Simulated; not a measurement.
# Band structure of FeF2

```
CELL_PARAMETERS angstrom
4.69450 0.00000 0.00000
0.00000 4.69450 0.00000
0.00000 0.00000 3.30970
ATOMIC_POSITIONS crystal
Fe 0.00000 0.00000 0.00000
Fe 0.50000 0.50000 0.50000
F 0.30100 0.30100 0.00000
F 0.19900 0.80100 0.50000
F 0.69900 0.69900 0.00000
F 0.80100 0.19900 0.50000
```

Atoms are numbered in the order listed.

The cell is COD entry 9007536, as deposited and not checked against the literature; nothing was relaxed.

Semilocal functionals without U often leave such compounds metallic or with too small a gap, and the real magnetic order may differ.

Runs of this kind can end on a higher state of the open shell or of the magnetic order, so this needn't be the ground state of the method.

All numbers below come from DFT, PBE, all-electron LAPW, scalar-relativistic.

Settings: a Γ-centred 6×6×8 k mesh, Fermi–Dirac smearing of 0.08 eV, basis error target 1 meV/atom, spin-polarised from start moments Fe1 3, Fe2 3 μB, ending with a cell moment of 8.00 μB.

Points in fractions of the reciprocal vectors of this cell: Γ (0, 0, 0), X (0, 0.5, 0), M (0.5, 0.5, 0), Z (0, 0, 0.5), R (0, 0.5, 0.5), A (0.5, 0.5, 0.5). The path joins them by straight lines in the order Γ–X–M–Γ–Z–R–A–Z–X; legs that retrace an earlier one aren't tabulated. Energies are in eV from the top of the valence band.

(1) List the spin-down levels at Γ between -5 and 5 eV.

(2) List the spin-down levels at R between -5 and 5 eV.

(3) List the spin-down levels at X between -5 and 5 eV.

(4) What is the band gap?

## Answers

(1) -4.85, -0.41, -0.36, 0.41 (×2), 0.49, 0.71, 1.10, 1.61, 2.34, 2.39 (×2).

(2) -0.02 (×2), 0.24 (×2), 0.78 (×2), 1.37 (×2), 2.20 (×2).

(3) -0.26 (×2), 0.51 (×2), 0.76 (×2), 1.43 (×2), 2.29 (×2), 4.17 (×2).

(4) 0.24 eV, indirect from A (0.5, 0.5, 0.5) to R (0, 0.5, 0.5) (the direct gap is only 0.02 eV larger) (so small a gap may close at points that the mesh and path miss).

Time and hardware: the run behind this (6 atoms in its input) took 3.1 min of wall time on 2 threads (processor not recorded). The program was a development build.
